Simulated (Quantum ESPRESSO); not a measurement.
# BaS (Fm-3m) in Quantum ESPRESSO: a series of runs

One crystal, BaS, is run at these levels: PBE, PBE0, HSE06; tasks: single point.

Program: Quantum ESPRESSO 7.5. These are calculated values, not measurements. Logs are shortened: lines on timing, memory, paths and dates and some standing lists are left out, and cuts for length are marked.

**What was measured.**

A printed reference work, monograph, original work of 1988 reports, for a bulk crystal of BaS at 2 K: band gap 3.806 eV (indirect).

The runs below are set against these values where they give the same quantity.

## (1) The structure

It takes space group Fm-3m (No. 225, cubic). The conventional cell has a = 6.388 Å, b = 6.388 Å, c = 6.388 Å, α = 90.00°, β = 90.00°, γ = 90.00°. Ba (site symmetry m-3m) has 6 S at 3.19 Å as nearest neighbours. S (site symmetry m-3m) is surrounded by 6 Ba at 3.19 Å.

## (2) Single point, PBE

pw.in

```
&CONTROL
  calculation = 'scf'
  prefix = 'pwscf'
  outdir = './tmp'
  pseudo_dir = './pseudo'
  tprnfor = .true.
  tstress = .true.
  disk_io = 'nowf'
/
&SYSTEM
  ibrav = 0
  nat = 2
  ntyp = 2
  ecutwfc = 52
  nbnd = 14
  occupations = 'smearing'
  smearing = 'fd'
  degauss = 0.00367493
/
&ELECTRONS
  conv_thr = 4d-10
  electron_maxstep = 120
  mixing_beta = 0.5
/
ATOMIC_SPECIES
Ba   137.3270 Ba_ONCV_PBE-1.2.upf
S     32.0600 S_ONCV_PBE-1.2.upf
CELL_PARAMETERS angstrom
   0.0000000000    3.1937500000    3.1937500000
   3.1937500000    0.0000000000    3.1937500000
   3.1937500000    3.1937500000    0.0000000000
ATOMIC_POSITIONS crystal
Ba     0.0000000000    0.0000000000    0.0000000000
S      0.5000000000    0.5000000000    0.5000000000
K_POINTS automatic
6 6 6 0 0 0
```

Potentials or basis: SG15 PBE 1.2.

Launch:

```console
OMP_NUM_THREADS=1 mpirun -n 4 pw.x -nk 4 -in pw.in > pw.out
```

pw.out:

```text
This program is part of the open-source Quantum ESPRESSO suite
     for quantum simulation of materials; please cite
[... 6 lines left out ...]
     using ibrav=0 with symmetry is DISCOURAGED, use correct ibrav instead

     K-points division:     npool     =       4
     Subspace diagonalization in iterative solution of the eigenvalue problem:
     a serial algorithm will be used

     G-vector sticks info
     --------------------
     sticks:   dense  smooth     PW     G-vecs:    dense   smooth      PW
     Sum        1039    1039    313                22219    22219    3695

     Using Slab Decomposition

     bravais-lattice index     =            0
     lattice parameter (alat)  =       8.5352  a.u.
     unit-cell volume          =     439.6725 (a.u.)^3
     number of atoms/cell      =            2
     number of atomic types    =            2
     number of electrons       =        16.00
     number of Kohn-Sham states=           14
     kinetic-energy cutoff     =      52.0000  Ry
     charge density cutoff     =     208.0000  Ry
     scf convergence threshold =      4.0E-10
     mixing beta               =       0.5000
     number of iterations used =            8  plain     mixing
     Exchange-correlation= PBE
                           (   1   4   3   4   0   0   0)

     celldm(1)=   8.535221  celldm(2)=   0.000000  celldm(3)=   0.000000
     celldm(4)=   0.000000  celldm(5)=   0.000000  celldm(6)=   0.000000

     crystal axes: (cart. coord. in units of alat)
               a(1) = (   0.000000   0.707107   0.707107 )
               a(2) = (   0.707107   0.000000   0.707107 )
               a(3) = (   0.707107   0.707107   0.000000 )

     reciprocal axes: (cart. coord. in units 2 pi/alat)
               b(1) = ( -0.707107  0.707107  0.707107 )
               b(2) = (  0.707107 -0.707107  0.707107 )
               b(3) = (  0.707107  0.707107 -0.707107 )

     PseudoPot. # 1 for Ba read from file:
     Ba_ONCV_PBE-1.2.upf
     Pseudo is Norm-conserving, Zval = 10.0
     Generated using ONCVPSP code by D. R. Hamann
     Using radial grid of  602 points,  8 beta functions with:
                l(1) =   0
                l(2) =   0
                l(3) =   1
                l(4) =   1
                l(5) =   2
                l(6) =   2
                l(7) =   3
                l(8) =   3

     PseudoPot. # 2 for S  read from file:
     S_ONCV_PBE-1.2.upf
     Pseudo is Norm-conserving, Zval =  6.0
     Generated using ONCVPSP code by D. R. Hamann
     Using radial grid of  602 points,  4 beta functions with:
                l(1) =   0
                l(2) =   0
                l(3) =   1
                l(4) =   1

     atomic species   valence    mass     pseudopotential
     Ba               10.00   137.32700     Ba( 1.00)
     S                 6.00    32.06000     S ( 1.00)

     48 Sym. Ops., with inversion, found

   Cartesian axes

     site n.     atom                  positions (alat units)
         1        Ba     tau(   1) = (   0.0000000   0.0000000   0.0000000  )
         2        S      tau(   2) = (   0.7071068   0.7071068   0.7071068  )

     number of k points=    16  Fermi-Dirac smearing, width (Ry)=  0.0037
                       cart. coord. in units 2pi/alat
        k(    1) = (   0.0000000   0.0000000   0.0000000), wk =   0.0092593
        k(    2) = (   0.1178511   0.1178511  -0.1178511), wk =   0.0740741
        k(    3) = (   0.2357023   0.2357023  -0.2357023), wk =   0.0740741
        k(    4) = (  -0.3535534  -0.3535534   0.3535534), wk =   0.0370370
        k(    5) = (   0.2357023   0.0000000  -0.0000000), wk =   0.0555556
        k(    6) = (   0.3535534   0.1178511  -0.1178511), wk =   0.2222222
[... 8 lines left out ...]
        k(   15) = (  -0.1178511  -0.3535534   0.5892557), wk =   0.2222222
        k(   16) = (  -0.7071068   0.2357023   0.0000000), wk =   0.1111111

     Dense  grid:    22219 G-vectors     FFT dimensions: (  40,  40,  40)

     Initial potential from superposition of free atoms

     starting charge      15.5979, renormalised to      16.0000
     Starting wfcs are random

     Self-consistent Calculation

     iteration #  1     ecut=    52.00 Ry     beta= 0.50
     Davidson diagonalization with overlap
     ethr =  1.00E-02,  avg # of iterations =  8.4

     total energy              =     -72.16581528 Ry
     estimated scf accuracy    <       0.20035532 Ry
[... 50 lines left out ...]
     iteration #  9     ecut=    52.00 Ry     beta= 0.50
     Davidson diagonalization with overlap
     ethr =  1.44E-11,  avg # of iterations =  2.0

     End of self-consistent calculation

          k = 0.0000 0.0000 0.0000 (  2733 PWs)   bands (ev):

   -20.1853  -5.2522  -5.2522  -5.2522  -4.5394   5.7527   5.7527   5.7527
     9.4398   9.7288   9.7288   9.7288  10.6592  10.6592

          k = 0.1179 0.1179-0.1179 (  2770 PWs)   bands (ev):

   -20.1742  -5.7187  -5.2618  -5.2618  -4.0518   5.1340   5.4381   5.4381
     9.7265  10.1145  10.1145  10.3993  11.3871  11.3871

          k = 0.2357 0.2357-0.2357 (  2785 PWs)   bands (ev):

   -20.1517  -6.2218  -5.2807  -5.2807  -3.5030   4.2555   4.9451   4.9451
    10.2244  11.1562  11.1562  11.8591  13.0351  13.0351

          k =-0.3536-0.3536 0.3536 (  2788 PWs)   bands (ev):

   -20.1404  -6.4103  -5.2901  -5.2901  -3.2892   3.8987   4.7405   4.7405
    11.3174  11.3885  12.1629  12.1629  13.6390  13.6390

          k = 0.2357 0.0000-0.0000 (  2770 PWs)   bands (ev):

   -20.1706  -5.7072  -5.3008  -5.3008  -4.0329   4.7934   5.6536   5.6536
     9.0950  10.0962  10.6032  10.6032  10.8843  12.4883

          k = 0.3536 0.1179-0.1179 (  2790 PWs)   bands (ev):

   -20.1521  -6.0301  -5.3344  -5.3287  -3.7479   4.4443   5.2362   5.3565
     9.1213  11.1249  11.5064  11.6012  11.7884  13.8317

          k =-0.2357-0.4714 0.4714 (  2792 PWs)   bands (ev):
[... 6 lines left out ...]
   -20.1407  -6.2342  -5.4128  -5.2912  -3.4997   4.1824   4.7978   5.1608
    10.3731  11.2916  11.3652  12.1654  13.1517  14.5745

          k = 0.0000-0.2357 0.2357 (  2790 PWs)   bands (ev):

   -20.1593  -5.9919  -5.3565  -5.2570  -3.7335   4.5338   5.0066   5.5096
     9.7546  10.3598  10.6733  11.3432  12.2535  12.9000

          k = 0.4714 0.0000-0.0000 (  2798 PWs)   bands (ev):

   -20.1415  -5.8814  -5.3969  -5.3969  -4.0666   4.7021   5.6123   5.6123
     8.2762  11.0571  11.4355  12.4850  12.4850  14.3752

          k =-0.1179-0.5893 0.5893 (  2784 PWs)   bands (ev):
[... 6 lines left out ...]
   -20.1301  -6.0393  -5.6014  -5.3549  -3.7478   4.5532   5.0038   5.2886
     9.8361  11.1329  12.0283  12.1969  13.8068  14.1402

          k =-0.7071 0.0000 0.0000 (  2778 PWs)   bands (ev):

   -20.1272  -5.7385  -5.4444  -5.4444  -4.4518   5.3048   5.6471   5.6471
     7.9665  11.7997  11.8715  13.3541  13.3542  13.5057

          k =-0.2357-0.4714 0.7071 (  2781 PWs)   bands (ev):
[... 6 lines left out ...]
   -20.1301  -6.0526  -5.5217  -5.4250  -3.7437   4.5365   5.1189   5.1842
    10.2257  10.3333  12.4380  12.7632  13.1445  14.2843

          k =-0.7071 0.2357 0.0000 (  2786 PWs)   bands (ev):

   -20.1268  -5.7330  -5.6672  -5.5202  -4.0169   4.9095   5.2956   5.4249
     9.0114  11.2632  12.0223  12.7953  13.3722  14.0350

     the Fermi energy is     6.9727 ev

!    total energy              =     -72.22890407 Ry
     estimated scf accuracy    <          1.0E-11 Ry
     smearing contrib. (-TS)   =      -0.00000000 Ry
     internal energy E=F+TS    =     -72.22890407 Ry

     The total energy is F=E-TS. E is the sum of the following terms:
     one-electron contribution =      -7.26028890 Ry
     hartree contribution      =       9.53738804 Ry
     xc contribution           =     -12.01469478 Ry
     ewald contribution        =     -62.49130843 Ry

     convergence has been achieved in   9 iterations

     Forces acting on atoms (cartesian axes, Ry/au):

     atom    1 type  1   force =     0.00000000    0.00000000   -0.00000000
     atom    2 type  2   force =    -0.00000000   -0.00000000    0.00000000

     Total force =     0.000000     Total SCF correction =     0.000000

     Computing stress (Cartesian axis) and pressure

          total   stress  (Ry/bohr**3)                   (kbar)     P=        7.83
   0.00005323  -0.00000000  -0.00000000            7.83       -0.00       -0.00
  -0.00000000   0.00005323  -0.00000000           -0.00        7.83       -0.00
  -0.00000000  -0.00000000   0.00005323           -0.00       -0.00        7.83

=------------------------------------------------------------------------------=
   JOB DONE.
=------------------------------------------------------------------------------=
```

It took 4.8 s on 4 MPI ranks of Arm Neoverse V1, shared host; peak memory 0.24 GiB.

Results:

```yaml
Free_energy: -982.7243 eV
Pressure: 0.8 GPa
Band_gap_on_the_k_mesh: 2.21 eV, indirect (least direct gap 2.32 eV)
```

Levels at points of the mesh, in eV from the valence-band top:
```tsv
k point	band 4	band 5	band 6	band 7	band 8	band 9	band 10	band 11	band 12	band 13
(0.00, 0.00, 0.00)	-11.00	-10.29	0.00	0.00	0.00	3.69	3.98	3.98	3.98	4.91
(0.00, 0.00, -0.50)	-11.04	-9.04	-1.85	-1.01	-1.01	5.56	5.64	6.41	6.41	7.89
(0.00, -0.50, -0.50)	-11.20	-10.20	-0.45	-0.11	-0.11	2.21	6.05	6.12	7.60	7.60
```

Caveat: spin-orbit coupling is left out, which moves the levels of the heavy elements.

[end of part 1 of 3]
